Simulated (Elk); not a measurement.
An Elk run on NdAl with settings drawn from a wide range, so not all are converged; totals and levels move with the basis, and no second program has checked them. All numbers below come from DFT, AM05, all-electron APW+lo, Dirac cores, scalar-relativistic bands (Elk 11.2.3 with local patches). Elk's input is in atomic units.

Command: `OMP_NUM_THREADS=1 elk` The run took 0.03 s on 1 thread of Arm Neoverse N1 (shared host), peak memory 0.04 GiB.

```
tasks
  0
  110
  115
  15

xctype
  30

rgkmax
  7

gmaxvr
  16

lmaxapw
  9

lmaxo
  6

lmaxi
  2

nrmtscf
  2

nempty
  8

epspot
  1e-05

epsengy
  1e-05

maxscl
  60

swidth
  0.0005

stype
  3

lradstp
  4

mixtype
  3

hmaxvr
  4

reducebf
  0.5

spinpol
  .true.

tforce
  .false.

sppath
  './'

avec
  7.09535979498 0.00000000000 0.00000000000
  0.00000000000 7.09535979498 0.00000000000
  0.00000000000 0.00000000000 7.09535979498

atoms
  2
  'Nd.in'
  1
  0.500000000000 0.500000000000 0.500000000000   0.000 0.000 -0.200
  'Al.in'
  1
  0.000000000000 0.000000000000 0.000000000000   0.000 0.000 0.000

ngridk
  9 9 9
```

Muffin-tin radii in the species files: Al 1.76, Nd 2.24 bohr.

The cell comes from COD entry 9008801, which wasn't checked; take it as a given geometry. The listed cell was then made from it by scaling, straining or moving an atom.

Question: What does the run give?

Answer: It refused before any iteration.
```
Error(init0): requested spin-polarised run with spin-unpolarised
 exchange-correlation functional
```
